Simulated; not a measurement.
ZnSe (F-43m), ideal shear of a crystal plane

Computed with DFT r2SCAN, scalar-relativistic, plane waves, PAW. Settings: plane waves to 500 eV, k-mesh 8×8×3 (Γ-centred), Gaussian smearing 0.05 eV. No spin polarisation. Energies are free energies at this smearing, counted from the undisturbed cell; pressure is positive in compression.

The starting cell (relaxed at this level):

```xyz
6
Lattice="2.8329 -2.8329 0.0000 2.8329 0.0000 -2.8329 5.6659 5.6659 5.6659" Properties=species:S:1:pos:R:3 pbc="T T T"
Zn    4.4857    4.4857    4.4857
Zn    4.4857    1.6527    1.6527
Zn    4.4857   -1.1802   -1.1802
Se    8.7351    3.0692    3.0692
Se    3.0692    3.0692    3.0692
Se    3.0692    0.2363    0.2363
```

The cut lies on the cell's a–b face, a (1 -1 1) plane (indices in the standard cell, whose axes needn't be the Cartesian ones shown) of area 13.90 Å², between layers 2.45 Å apart. Vector c is tilted by f times 1·a + 0·b (length 4.006 Å) with the atoms' Cartesian places fixed: one unrelaxed fault a cell. The traction is dγ/du, the slope of γ against the slip u in Å. Some rows repeat others by symmetry and weren't run.

| f | γ (mJ/m²) | traction (GPa) |
| --- | --- | --- |
| 0.0000 | 0 | 0.0 |
| 0.1000 | 54 | 2.7 |
| 0.2000 | 222 | 5.6 |
| 0.3000 | 487 | 7.2 |
| 0.4000 | 753 | 5.4 |
| 0.5000 | 869 | 0.0 |
| 0.6000 | 753 | -5.4 |
| 0.8000 | 222 | -5.6 |

Question: Read off the first barrier and the stress needed to climb it, and compare with Frenkel's sinusoid.

Answer: The first sampled maximum lies at f = 0.500, a slip of 2.00 Å, with γ ≈ 869 mJ/m², which stands in for the unstable fault energy γ_us, and the steepest sampled slope before it is 7.2 GPa. A sinusoid γ = γ_us sin²(πu/λ) with its maximum there has λ = 4.01 Å and a largest slope πγ_us/λ = 6.8 GPa (1 mJ/m² per Å = 0.01 GPa). The stand-in is too high: the stress and forces give a traction of 2.9 GPa across the line at this point, so it is no saddle, and slip that bends off the line crosses lower.

Question: Is there a metastable fault on this line?

Answer: Apart from points where γ returns to about zero, no local minimum shows among the samples, so at this sampling the line offers no fault for a dislocation to split on; a fault can still lie off the line.

The cut is rigid; relaxing the faces lowers these energies and usually the stresses.

Cost: 6 runs of about 13 core-minutes in all, on Arm Neoverse V2 (shared hosts).